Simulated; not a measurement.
Set up this calculation, as the native input.

| Property | Result |
| --- | --- |
| Task | relaxation of cell and atoms |
| Functional | PBE |
| Potentials or basis | built-in PAW |
| Cutoff | 420 eV (not typed: the program's choice for these potentials) |
| k mesh | 9 × 9 × 9 |
| Occupations | fermi-dirac, width 0.05 eV |
| Spin | no spin polarisation |

The system is AlIr.

```
Ir Al
1.0
     2.99455    0.00000    0.00000
     0.00000    2.99455    0.00000
     0.00000    0.00000    2.99455
Ir Al
1 1
Direct
  0.50000 0.50000 0.50000
  0.00000 0.00000 0.00000
```

The cell comes from a database or a generator and needn't be the stable form of this composition.

These files were run (other wordings do the same):

input.yaml

```yaml
crystal:
  lattice:
    - [2.99455485, 0.0, 0.0]
    - [0.0, 2.99455485, 0.0]
    - [0.0, 0.0, 2.99455485]
  atoms:
    - { symbol: Ir, position: [0.5, 0.5, 0.5] }
    - { symbol: Al, position: [0.0, 0.0, 0.0] }
hamiltonian:
  xc: pbe
  pseudopotentials: { kind: paw }
kpoints:
  mp_grid: { grid: [9, 9, 9] }
scf:
  occupations: { method: fermi_dirac, width: 0.05 }
output:
  forces: true
  stress: true
  eigenvalues: true
  write_density: true
  write_potential: true
  elf: true
  volumetric_format: npy
relax:
  f_tol: 0.01
  max_steps: 40
  cell: { stress_tol: 0.05 }
```

Potentials or basis: built-in PAW.

Run with:

```sh
$ dft run input.yaml --threads 2 --pin off --max-ram 5632MiB --backend cpu --events-out ev --progress --plain --runs-dir out
```

It gave:

- Relaxed volume: 13.70 Å³/atom
- Relaxed cell: a = 3.015 Å, b = 3.015 Å, c = 3.015 Å, α = 90.00°, β = 90.00°, γ = 90.00°
- Space group after relaxing (to 0.05 Å): Pm-3m (No. 221)
- Energy gained by relaxing: 4.1 meV/atom
- Ionic steps: 5
- Pressure after relaxing: 0.0 GPa
- Band gap on the k mesh: none (metal or under the smearing width)

Caveat: the plane-wave basis is chosen anew once the cell has moved, so the energies of steps on either side of that aren't comparable.

Run time: 2.4 s on 2 threads of Arm Neoverse V2 (shared host), peak memory 0.29 GiB.
